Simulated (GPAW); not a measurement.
# Ti2CN (R-3m) in GPAW: single point with TB-mBJ

Aim: the single point of Ti2CN with TB-mBJ.

All numbers are computed with GPAW 26.7.0; they aren't measurements. Logs are shortened: lines on timing, memory, paths and dates and some standing lists are left out, and cuts for length are marked. The log counts tension as positive stress, the text compression.

## (1) The crystal as given

Symmetry: R-3m, No. 166, trigonal system. Conventional cell: a = 3.027 Å, b = 3.027 Å, c = 14.867 Å, α = 90.00°, β = 90.00°, γ = 120.00°. Ti (site symmetry 3m) has 3 C at 2.14 Å and 3 N at 2.15 Å as nearest neighbours. Around N (site symmetry -3m) lie 6 Ti at 2.15 Å. Around C (site symmetry -3m) lie 6 Ti at 2.14 Å.

The cell comes from a database or a generator and needn't be the stable form of this composition.

## (2) Single point, TB-mBJ

Contents of run.py:

```python
from ase import Atoms
from ase.dft.bandgap import bandgap
from ase.io import write
from ase.parallel import parprint
from gpaw import GPAW, PW

atoms = Atoms(['Ti', 'Ti', 'N', 'C'],
              cell=[[1.5136240179, 0.8738912342, 4.9555283065],
                    [-1.5136240179, 0.8738912342, 4.9555283065],
                    [0.0, -1.7477824684, 4.9555283065]],
              scaled_positions=[[0.25076658, 0.25076658, 0.25076658],
                                [0.74923342, 0.74923342, 0.74923342],
                                [0.5, 0.5, 0.5],
                                [0.0, 0.0, 0.0]],
              pbc=True)

calc = GPAW(mode=PW(800),
            xc='TB09',
            kpts={'size': (8, 8, 8), 'gamma': True},
            occupations={'name': 'fermi-dirac', 'width': 0.05},
            nbands=32,
            convergence={'density': 1e-05, 'energy': 1e-05},
            eigensolver='cg',
            maxiter=150,
            txt='gpaw.txt')
atoms.calc = calc
energy = atoms.get_potential_energy()
calc.write('gs.gpw')
write('result.traj', atoms)
parprint('Fermi level:', round(calc.get_fermi_level(), 4), 'eV')
parprint(f'Gap: {bandgap(calc)[0]:.4f} eV, direct: {bandgap(calc, direct=True)[0]:.4f} eV')
```

Potentials or basis: GPAW PAW data sets for LDA (gpaw-data 1.2.1), pw.

Launch:

```console
> OMP_NUM_THREADS=1 mpirun -n 4 gpaw python run.py
```

gpaw.txt:

```text
___ ___ ___ _ _ _
 |   |   |_  | | | |
 | | | | | . | | | |
 |__ |  _|___|_____|  26.7.0
 |___|_|

Input parameters:
  convergence: {density: 1e-05,
                energy: 1e-05}
  eigensolver: cg
  kpts: {gamma: True,
         size: (8, 8, 8)}
  maxiter: 150
  mode: {ecut: 800.0,
         name: pw}
  nbands: 32
  occupations: {name: fermi-dirac,
                width: 0.05}
  xc: TB09

System changes: positions, numbers, cell, pbc, initial_charges, initial_magmoms

Initialize ...

species:
  Ti:
    name:    Titanium
    Z:       22.0
    valence: 12
    core:    10
    charge:  0.0  # [|e|]
    compensation charges:
      type: gauss
      rc: 0.38  # [Å]
      lmax: 2
    cutoffs:
      filter: 2.23  # [Å]
      core: 1.02  # [Å]
    projectors
    | kind |    occ | energy [eV] | rcut [Å] |
    |------|--------|-------------|----------|
    |   3s |  2.000 |     -62.257 |    1.270 |
    |   4s |  2.000 |      -4.593 |    1.270 |
    |   3p |  6.000 |     -38.791 |    1.058 |
    |   4p |  0.000 |      -1.536 |    1.058 |
    |   3d |  2.000 |      -4.463 |    1.058 |
    |    d |        |      22.748 |    1.058 |

    Using partial waves for Ti as LCAO basis

  N:
    name:    Nitrogen
    Z:       7.0
    valence: 5
    core:    2
    charge:  0.0  # [|e|]
    compensation charges:
      type: gauss
      rc: 0.18  # [Å]
      lmax: 2
    cutoffs:
      filter: 1.11  # [Å]
      core: 0.96  # [Å]
    projectors
    | kind |    occ | energy [eV] | rcut [Å] |
    |------|--------|-------------|----------|
    |   2s |  2.000 |     -18.420 |    0.603 |
    |   2p |  3.000 |      -7.237 |    0.529 |
    |    s |        |       8.791 |    0.603 |
    |    p |        |      19.974 |    0.529 |
    |    d |        |       0.000 |    0.577 |

    Using partial waves for N as LCAO basis

  C:
    name:    Carbon
    Z:       6.0
    valence: 4
    core:    2
    charge:  0.0  # [|e|]
    compensation charges:
      type: gauss
      rc: 0.20  # [Å]
      lmax: 2
    cutoffs:
      filter: 1.14  # [Å]
      core: 1.14  # [Å]
    projectors
    | kind |    occ | energy [eV] | rcut [Å] |
    |------|--------|-------------|----------|
    |   2s |  2.000 |     -13.639 |    0.635 |
    |   2p |  2.000 |      -5.414 |    0.635 |
    |    s |        |      13.573 |    0.635 |
    |    p |        |      21.797 |    0.635 |
    |    d |        |       0.000 |    0.635 |

    Using partial waves for C as LCAO basis

Reference energy: -48837.575100  # eV

Spin-paired calculation

Convergence criteria:
 Maximum [total energy] change in last 3 cyles: 1e-05 eV / valence electron
 Maximum integral of absolute [dens]ity change: 1e-05 electrons / valence electron
 Maximum integral of absolute [eigenst]ate change: 4e-08 eV^2 / valence electron
 Maximum number of scf [iter]ations: 150
 (Square brackets indicate name in SCF output, whereas a 'c' in
 the SCF output indicates the quantity has converged.)

Symmetries present (total): 12

  ( 1  0  0)  ( 1  0  0)  ( 0  1  0)  ( 0  1  0)  ( 0  0  1)  ( 0  0  1)
  ( 0  1  0)  ( 0  0  1)  ( 1  0  0)  ( 0  0  1)  ( 1  0  0)  ( 0  1  0)
  ( 0  0  1)  ( 0  1  0)  ( 0  0  1)  ( 1  0  0)  ( 0  1  0)  ( 1  0  0)

  ( 0  0 -1)  ( 0  0 -1)  ( 0 -1  0)  ( 0 -1  0)  (-1  0  0)  (-1  0  0)
  ( 0 -1  0)  (-1  0  0)  ( 0  0 -1)  (-1  0  0)  ( 0  0 -1)  ( 0 -1  0)
  (-1  0  0)  ( 0 -1  0)  (-1  0  0)  ( 0  0 -1)  ( 0 -1  0)  ( 0  0 -1)

512 k-points: 8 x 8 x 8 Monkhorst-Pack grid + [1/16,1/16,1/16]
65 k-points in the irreducible part of the Brillouin zone
       k-points in crystal coordinates                weights
   0:     0.00000000    0.00000000    0.00000000          1/512
   1:     0.12500000    0.00000000   -0.12500000          6/512
   2:     0.12500000    0.00000000    0.00000000          6/512
   3:     0.12500000    0.12500000   -0.12500000          6/512
   4:     0.12500000    0.12500000    0.00000000          6/512
   5:     0.12500000    0.12500000    0.12500000          2/512
   6:     0.25000000   -0.12500000   -0.12500000          6/512
   7:     0.25000000    0.00000000   -0.25000000          6/512
   8:     0.25000000    0.00000000   -0.12500000         12/512
   9:     0.25000000    0.00000000    0.00000000          6/512
          ...
  64:     0.50000000    0.50000000    0.50000000          1/512

Wave functions: Plane wave expansion
  Cutoff energy: 800.000 eV
  Number of coefficients (min, max): 1973, 2051
  Pulay-stress correction: 0.000000 eV/Ang^3 (de/decut=0.000000)
  Using FFTW library
  ScaLapack parameters: grid=1x1, blocksize=None
  Wavefunction extrapolation:
    Improved wavefunction reuse through dual PAW basis

Occupation numbers: Fermi-Dirac:
  width: 0.0500  # eV

Eigensolver
   CG(niter=4, rtol=3.0e-01)

Densities:
  Coarse grid: 35*35*35 grid
  Fine grid: 70*70*70 grid
  Total Charge: 0.000000

Density mixing:
  Method: separate
  Backend: msr1
  Linear mixing parameter: 0.05
  old densities: 10
  Width of damping distribution: 1.1
  Damping of long wavelength oscillations: 20

Hamiltonian:
  XC and Coulomb potentials evaluated on a 70*70*70 grid
  Using the TB09 Exchange-Correlation functional
  External potential:
    NoExternalPotential

XC parameters: TB09 with 2 nearest neighbor stencil

Parallelization over k-points: 4

Number of atoms: 4
Number of atomic orbitals: 34
Number of bands in calculation: 32
Number of valence electrons: 33
Bands to converge: occupied

... initialized

Initializing position-dependent things.

Density initialized from atomic densities
Creating initial wave functions:
  32 bands from LCAO basis set

       Ti

       N

       Ti

       C

Atomic positions and initial magnetic moments

Positions:
   0 Ti     0.000000    0.000000    3.728043    ( 0.0000,  0.0000,  0.0000)
   1 Ti    -0.000000   -0.000000   11.138542    ( 0.0000,  0.0000,  0.0000)
   2 N      0.000000    0.000000    7.433292    ( 0.0000,  0.0000,  0.0000)
   3 C      0.000000    0.000000    0.000000    ( 0.0000,  0.0000,  0.0000)

Unit cell:
           periodic     x           y           z      points  spacing
  1. axis:    yes    1.513624    0.873891    4.955528    35     0.0738
  2. axis:    yes   -1.513624    0.873891    4.955528    35     0.0738
  3. axis:    yes    0.000000   -1.747782    4.955528    35     0.0738

  Lengths:   5.254713   5.254713   5.254713
  Angles:   33.482589  33.482589  33.482589

Effective grid spacing dv^(1/3) = 0.0972

iter:   1  2457.602255
iter:   2  2467.586482   +1.93  -0.99
iter:   3  2465.627162   +0.81  -1.16
iter:   4  2466.976505   +0.06  -1.11
iter:   5  2468.061067   -0.10  -1.28
iter:   6  2469.250760   -0.65  -1.53
iter:   7  2472.141182   -0.61  -1.63
iter:   8  2473.505482   -0.80  -1.59
iter:   9  2473.780410   -0.51  -1.66
iter:  10  2474.030802   -0.49  -1.78
[... 113 further cycles ...]
iter: 124  2475.225072   -6.01  -4.69
iter: 125  2475.225221   -5.95  -4.61
iter: 126  2475.225186c  -6.16  -5.74c
iter: 127  2475.225548   -6.39  -5.66c
iter: 128  2475.226174   -6.41  -5.58c
iter: 129  2475.226046   -6.75  -5.50c
iter: 130  2475.225971c  -7.04  -5.42c
iter: 131  2475.225525   -7.08  -5.34c
iter: 132  2475.225649   -7.58c -5.26c
iter: 133  2475.225751c  -8.04c -5.18c

Converged after 133 iterations.

Dipole moment: (-0.000000, -0.000000, 0.000000) |e|*Ang

Energy contributions relative to reference atoms: (reference = -48837.575100)

Kinetic:        +48.933959
Potential:      -46.120531
External:        +0.000000
XC:            +2474.686485
Entropy (-ST):   -0.007388
Local:           -2.270468
SIC:             +0.000000
--------------------------
Free energy:   +2475.222057
Extrapolated:  +2475.225751

Showing only first 2 kpts
 Kpt  Band  Eigenvalues  Occupancy
  0    14     11.06940    1.99994
  0    15     11.06941    1.99994
  0    16     11.49455    1.73689
  0    17     11.51103    1.65202

  1    14      8.55929    2.00000
  1    15      9.28645    2.00000
  1    16     11.92643    0.00234
  1    17     12.62450    0.00000

Fermi level: 11.58891

No gap
No difference between direct/indirect transitions
Writing to gs.gpw (mode='')
```

Wall time 28 min (4 MPI ranks of Intel Xeon at 2.50GHz (Skylake/Cascade Lake), shared host); peak memory 0.41 GiB.

Results:

* Band gap on the k mesh: none (metal or under the smearing width)

Caveat: a model potential gives levels but no total energy.
